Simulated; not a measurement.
The calculation used DFT PBE, scalar-relativistic, plane waves, PAW. All cells share a 420 eV cutoff and Γ-centred k meshes spaced at most about 0.3 Å⁻¹ (about 0.25 or finer for metals, 2π included). No spin polarisation in the final relaxations.

Formation energies are uncorrected and refer to the elements' standard structures at the same level. The references include black phosphorus.

A relaxed structure of GaP has 20.85 Å³/atom, −0.424 eV/atom against the elements, a gap of 1.29 eV on its mesh:

```cif
data_structure
_symmetry_space_group_name_H-M 'P6_3mc'
_symmetry_Int_Tables_number 186
_cell_length_a 3.8811
_cell_length_b 3.8811
_cell_length_c 6.3938
_cell_angle_alpha 90.000
_cell_angle_beta 90.000
_cell_angle_gamma 120.000
_cell_volume 83.41
loop_
_atom_site_label
_atom_site_type_symbol
_atom_site_symmetry_multiplicity
_atom_site_Wyckoff_symbol
_atom_site_fract_x
_atom_site_fract_y
_atom_site_fract_z
_atom_site_occupancy
Ga1 Ga 2 b 0.66667 0.33333 0.49995 1
P1 P 2 b 0.66667 0.33333 0.87405 1
```

Q: Sb takes the place of P on the same sites, and the cell is relaxed. What changes?

A: GaSb has a = 4.380 Å, c = 7.215 Å: 29.97 Å³/atom, −0.15 eV/atom against the elements, no gap on its mesh. The volume per atom changes by +43.7 % and the formation energy by +0.27 eV/atom (from unrounded values). The gap closes. Covalent radii: P 1.07 Å, Sb 1.39 Å; electronegativities 2.19 and 2.05. The cell follows the size of the atom. Around Ga lie 4 Sb at 2.69–2.70 Å; around Sb lie 4 Ga at 2.69–2.70 Å.

Space group P6_3mc (No. 186). a = 4.380 Å, b = 4.380 Å, c = 7.215 Å, α = 90.00°, β = 90.00°, γ = 120.00°
```
atom  site  symmetry       x       y       z
  Ga    2b       3m.  0.6667  0.3333  0.5003
  Sb    2b       3m.  0.6667  0.3333  0.8746
```

The two cells were relaxed from separate starts that ended on the same group and sites; both derive from database cells. Spin–orbit coupling, which can matter for Sb, is left out. Kohn–Sham gaps at this level usually fall short of measured ones. The zero gap of GaSb P6_3mc may come from the functional, which often closes small gaps. The reference form of P is held partly by dispersion forces, which this level lacks.

Of two of the runs behind this (PBE cell relaxation; inputs of 4 atoms), the shorter took 99 s of wall time and the longer 4.4 min, on one thread of AMD EPYC (Zen 3) or Intel Xeon at 2.7 GHz. Launch command: `dft run input.yaml --threads 1 --pin off --max-ram 2560MiB --backend cpu --events-out ev --progress --plain --runs-dir out`. The hosts were shared, and the program was a development build.
